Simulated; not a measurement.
Input for the program (plane-wave DFT, PAW):

```yaml
crystal:
  lattice:
    - [2.940038907, 0.0, 0.0]
    - [-1.4700194535, 2.5461483816, 0.0]
    - [0.0, 0.0, 3.3855945]
  atoms:
    - { symbol: Nb, position: [0.0, 0.0, 0.0] }
    - { symbol: B, position: [0.3333333333, 0.6666666667, 0.5] }
    - { symbol: B, position: [0.6666666667, 0.3333333333, 0.5] }
basis:
  ecutwfc: 420
kpoints:
  mp_grid: { grid: [15, 15, 14] }
hamiltonian:
  xc: lda
scf:
  occupations: { method: gaussian, width: 0.1 }
output:
  forces: true
  stress: true
  eigenvalues: true
```

Launched with
```bash
dft run input.yaml --threads 1 --pin off --max-ram 1331MiB --backend cpu --events-out ev --progress --plain --runs-dir out
```

All numbers below come from DFT LDA, scalar-relativistic, plane waves, PAW.

Part of what the program printed, abridged (final results; tables in files aren't shown):

```
SCF 1 converged in 6 iterations: F = -4744.309342 eV  dr2 = 1.35e-9
SCF converged after 6 iterations
Free energy (F): -4744.309342 eV
Harris-Foulkes:  -4744.309342 eV  (|F-HF|=1.06e-9)
Internal energy: -4744.305033 eV  (E = F + TS)
E sigma→0 (E₀):  -4744.307188 eV
Entropy (-TS):   -0.004309 eV (-1.436 meV/atom)
Fermi energy:    19.842090 eV
--- Per-component energies (eV) ---
  E_band       = 7.377683
  E_kinetic    = 508.333159
  E_local      = -663.176825  (includes V_loc(G=0)·N_el)
  E_nonlocal   = 147.529875
  E_hartree    = 214.483711
  E_xc         = -244.482263
  E_vxc        = -296.679205  (∫ρ·V_xc dr)
  E_paw        = -3110.771878  (= ΣΔE_a)
  E_vpaw       = -117.595975  (= ΣTr[D̂ρ^β])
  E_aug_tail   = 0.000001  (compensation charges beyond the density's cutoff)
  E_ewald      = -1596.738177
  E_core_change = 0.517363  (= ΣΔE_core)
  E_smearing   = -0.004309  (= −TS)
--- Forces (eV/Å), atoms counted from 1 ---
  atom   1  Nb     0.00000000     0.00000000     0.00000000
  atom   2  B      0.00000000     0.00000000     0.00000000
  atom   3  B      0.00000000     0.00000000     0.00000000
--- Stress (GPa, compression-positive) ---
       29.151379       0.000000       0.000000
        0.000000      29.151379       0.000000
        0.000000       0.000000       7.055330
  P = ⅓ Tr σ = 21.7860 GPa (217.860 kbar)
--- Band table (eV; the first three rows and the last of 216) ---
  k-point 0: bands = ["-35.6392", "-11.9863", "-11.2310", "-11.2310", "5.1659", "15.1406", "15.8522", "15.8522", "16.0586", "21.4800", "21.4800", "22.7536", "22.7536", "25.0433"]
  k-point 1: bands = ["-35.6383", "-12.0041", "-11.2298", "-11.2298", "5.2516", "14.7416", "15.9068", "15.9068", "16.4192", "21.2093", "21.2093", "22.5906", "22.5906", "25.4385"]
  k-point 2: bands = ["-35.6356", "-12.0538", "-11.2265", "-11.2265", "5.5005", "14.0419", "16.0695", "16.0695", "17.0142", "20.6309", "20.6309", "22.1405", "22.1405", "25.7534"]
  k-point 215: bands = ["-35.4308", "-12.0186", "-12.0186", "-12.0119", "9.4868", "9.4868", "13.2338", "15.6575", "15.6575", "21.9508", "24.8212", "24.8212", "25.4071", "25.4071"]
```

The calculation finished and met its thresholds.

Run time: the LDA single point behind this (3 atoms in its input) took 8.9 s of wall time on one thread (processor not recorded). The program was a development build.
